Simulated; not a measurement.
KZn4P3 (from a published structure) at its r2SCAN geometry, run at 2 levels of theory. No spin polarisation; the structure comes from an open crystallographic database, the properties from the calculation.

The r2SCAN input:
```yaml
crystal:
  lattice:
    - [2.0082707053, 1.1594756323, 11.4056961373]
    - [-2.0082707053, 1.1594756323, 11.4056961373]
    - [0.0, -2.3189512647, 11.4056961373]
  atoms:
    - { symbol: K, position: [0.5, 0.5, 0.5] }
    - { symbol: Zn, position: [0.3036788167, 0.3036788167, 0.3036788167] }
    - { symbol: Zn, position: [0.6963211833, 0.6963211833, 0.6963211833] }
    - { symbol: Zn, position: [0.0866001188, 0.0866001188, 0.0866001188] }
    - { symbol: Zn, position: [0.9133998812, 0.9133998812, 0.9133998812] }
    - { symbol: P, position: [0.2349830025, 0.2349830025, 0.2349830025] }
    - { symbol: P, position: [0.7650169975, 0.7650169975, 0.7650169975] }
    - { symbol: P, position: [0.0, 0.0, 0.0] }
kpoints:
  mp_grid: { grid: [8, 8, 8] }
  band_path:
    path:
      - [0.0, 0.0, 0.0]
      - [0.5, 0.5, 0.5]
      - [0.8264438223, 0.1735561777, 0.5]
      - [0.5, -0.1735561777, 0.1735561777]
      - [0.5, 0.0, 0.0]
      - [0.3367780888, -0.3367780888, 0.0]
      - [0.6632219112, 0.0, 0.3367780888]
      - [0.5, 0.0, 0.5]
      - [0.0, 0.5, 0.5]
    npoints: 1
hamiltonian:
  xc: r2scan
scf:
  occupations: { method: fixed }
  n_extra_bands: 6
output:
  forces: true
  stress: true
  eigenvalues: true
```

Main results, then, where recorded, the levels near the gap in eV from the Fermi energy (columns number the bands from 0), one row a point of the path (Γ, T, H₂, H₀, L, S₀, S₂, F, F):
```
Crystal: 8 atoms, lattice volume = 159.352 Å³
Symmetry: 12 space group operations
Space group: R-3m (ITA 166)
```
```
Basis set: ecut = 500 eV, 4085 PW (Γ), FFT grids on a1−a3, a2−a3, a3
k-points: 65 of 512
SCF 1 converged in 9 iterations: F = -17125.937099 eV  dr2 = 2.99e-8
Free energy (F): -17125.937099 eV
Fermi energy:    7.354581 eV
--- Forces (eV/Å), atoms counted from 1 ---
  atom   1  K       0.00000      0.00000      0.00000
  atom   2  Zn      0.00000      0.00000    -0.00092
  atom   3  Zn      0.00000      0.00000      0.00092
  atom   4  Zn      0.00000      0.00000      0.00209
  atom   5  Zn      0.00000      0.00000    -0.00209
  atom   6  P       0.00000      0.00000      0.00024
  atom   7  P       0.00000      0.00000    -0.00024
  atom   8  P       0.00000      0.00000      0.00000
--- Stress (GPa, compression-positive) ---
       -0.036288       0.000000       0.000000
        0.000000      -0.036288       0.000000
        0.000000       0.000000       0.030086
  P = ⅓ Tr σ = -0.0142 GPa (-0.142 kbar)
```
```tsv
band_33	band_34	band_35	band_36	band_37	band_38
-0.424	0.000	0.000	0.971	1.896	2.222
-0.344	-0.079	-0.079	1.075	2.223	2.310
-2.284	-2.069	-2.063	2.179	2.488	2.696
-2.284	-2.069	-2.063	2.179	2.488	2.696
-1.847	-1.469	-1.346	0.786	1.798	2.193
-2.259	-2.098	-2.057	2.172	2.558	2.624
-2.259	-2.098	-2.057	2.172	2.558	2.624
-1.916	-1.285	-1.228	0.732	1.586	2.506
-1.916	-1.285	-1.228	0.732	1.586	2.506
```

With r2SCAN the valence top lies at Γ and the conduction bottom at F, 0.73 eV higher; the smallest vertical gap, at Γ, is 0.97 eV.

**Question.** In the first input these blocks are replaced (the band path and keys that only write files left aside):
```yaml
kpoints:
  mp_grid: { grid: [4, 4, 4] }
hamiltonian:
  xc: hse06
```
What comes out?

**Answer.**
```
Basis set: ecut = 420 eV, 3147 PW (Γ), FFT grids on a1−a3, a2−a3, a3
k-points: 13 of 64
SCF 1 stopped early in 6 iterations: F = -17083.230905 eV  dr2 = 9.60e-6
Exchange kernel: α = 0.2500, screened, ω = 0.2079 Å⁻¹, Wigner–Seitz truncation, v(0) = 1036.2315 eV·Å³, q-mesh 4×4×4
SCF 2 stopped early in 9 iterations: F = -17085.718060 eV  dr2 = 7.45e-6
hybrid outer 1: dexx = +4.548e-2 eV, tail = 1.55e-4 eV
SCF 3 converged in 6 iterations: F = -17085.716087 eV  dr2 = 5.20e-10
hybrid outer 2: dexx = +3.649e-6 eV, tail = 5.48e-8 eV, Δε = 4.18e-3 eV, ΔF = 8.24e-3 eV/Å
SCF 4 converged in 2 iterations: F = -17085.716086 eV  dr2 = 8.89e-10
hybrid outer 3: dexx = +1.002e-9 eV, tail = 2.54e-9 eV, Δε = 9.40e-5 eV, ΔF = 2.38e-4 eV/Å
Free energy (F): -17085.716086 eV
Fermi energy:    7.077975 eV
--- Forces (eV/Å), atoms counted from 1 ---
  atom   1  K       0.00000      0.00000      0.00000
  atom   2  Zn      0.00000      0.00000      0.00331
  atom   3  Zn      0.00000      0.00000    -0.00331
  atom   4  Zn      0.00000      0.00000    -0.03787
  atom   5  Zn      0.00000      0.00000      0.03787
  atom   6  P       0.00000      0.00000    -0.13914
  atom   7  P       0.00000      0.00000      0.13914
  atom   8  P       0.00000      0.00000      0.00000
--- Stress (GPa, compression-positive) ---
        1.868349       0.000000       0.000000
        0.000000       1.868349       0.000000
        0.000000       0.000000       1.049057
  P = ⅓ Tr σ = 1.5953 GPa (15.953 kbar)
```
```tsv
band_33	band_34	band_35	band_36	band_37	band_38
-0.461	0.000	0.000	1.452	2.319	2.829
-0.376	-0.081	-0.081	1.572	2.822	2.835
-2.346	-2.132	-2.123	2.638	2.999	3.225
-2.346	-2.132	-2.123	2.638	2.999	3.225
-1.916	-1.502	-1.389	1.276	2.194	2.695
-2.317	-2.164	-2.118	2.632	3.067	3.150
-2.317	-2.164	-2.118	2.632	3.067	3.150
-1.987	-1.326	-1.252	1.216	2.009	2.984
-1.987	-1.326	-1.252	1.216	2.009	2.984
```
The HSE06 gap is indirect, 1.22 eV (Γ to F), below the direct gap of 1.45 eV at Γ. The mean pressure at these positions is +1.6 GPa, compression counted positive. The stress of a hybrid is loosely converged here.

The hybrids run on coarser meshes, which limits their stresses and small splittings of levels.

Totals of different functionals can't be compared.

Cost: 5 timed runs behind this (inputs of 8 atoms) took 18 s to 1.7 min of wall time each (median 30 s), on 2 threads of AMD EPYC 7R13 (Zen 3), plus one NVIDIA H100 GPU for one of the runs. For example: r2SCAN single point, 30 s on 2 threads; r2SCAN relaxation, 81 s on 2 threads; HSE06 single point, 1.7 min on one NVIDIA H100 GPU, with 2 threads. Each time covers all that its run computed. The hosts were shared, so the times are rough. The program was a development build.
